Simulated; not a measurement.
Frozen normal mode in SiO2

These are results of DFT r2SCAN, scalar-relativistic, plane waves, PAW, not measurements. Settings: plane waves to 500 eV, k-mesh 6×6×4 (Γ-centred), Gaussian smearing 0.05 eV. No spin polarisation. Energies are free energies at this smearing, counted from the undisturbed cell; pressure is positive in compression.

Reference structure (relaxed at this level):

```xyz
9
Lattice="4.9250 0.0000 0.0000 -2.4625 4.2651 0.0000 0.0000 0.0000 5.4175" Properties=species:S:1:pos:R:3 pbc="T T T"
Si    2.3115    0.0000    1.8058
Si   -1.1558    2.0018    3.6116
Si    1.3067    2.2633    0.0000
O     1.3750    1.1448    1.1644
O     3.2461    0.6184    2.9702
O     2.7664    2.5020    4.7760
O     0.3039    1.7632    4.2531
O    -1.0875    3.1204    2.4473
O     0.7836    3.6467    0.6414
```

A zone-centre mode of this cell is frozen in: each atom moves by x times its row below, so x is the largest displacement.
```
atom ux uy uz
 Si1   0.179  -0.020   0.008
 Si2  -0.127  -0.160  -0.077
 Si3  -0.095   0.176   0.069
  O4   0.491   0.489   0.397
  O5   0.026  -0.420   0.331
  O6  -0.528   0.437  -0.728
  O7  -0.537  -0.332   0.708
  O8   0.455  -0.573  -0.505
  O9   0.168   0.406  -0.204
```

```tsv
x (Å)	ΔE (meV/cell)	force along the mode (eV/Å)	pressure (GPa)	gap on the mesh (eV)
-0.2000	89.5	1.00	-2.0	6.43
-0.1500	47.8	0.68	-1.2	6.50
-0.1000	20.5	0.42	-0.5	6.55
-0.0500	5.0	0.20	-0.2	6.59
0.0000	0.0	0.00	0.0	6.59
0.0500	5.1	-0.21	-0.2	6.58
0.1000	21.0	-0.44	-0.5	6.52
0.1500	49.5	-0.72	-1.1	6.45
0.1750	69.4	-0.88	-1.5	6.42
0.2000	93.6	-1.06	-2.0	6.38
```

Timing: 10 of the runs behind this (r2SCAN single point; inputs of 9 atoms) took 9.4 to 37 s of wall time each (median 34 s), on 2 threads of Intel Xeon at 2.7 GHz or virtual AMD Turin (Zen 5). Launch command: `dft run input.yaml --threads 2 --pin off --max-ram 5120MiB --backend cpu --events-out ev --progress --plain --runs-dir out`. The hosts were shared with other jobs. The program was a development build.
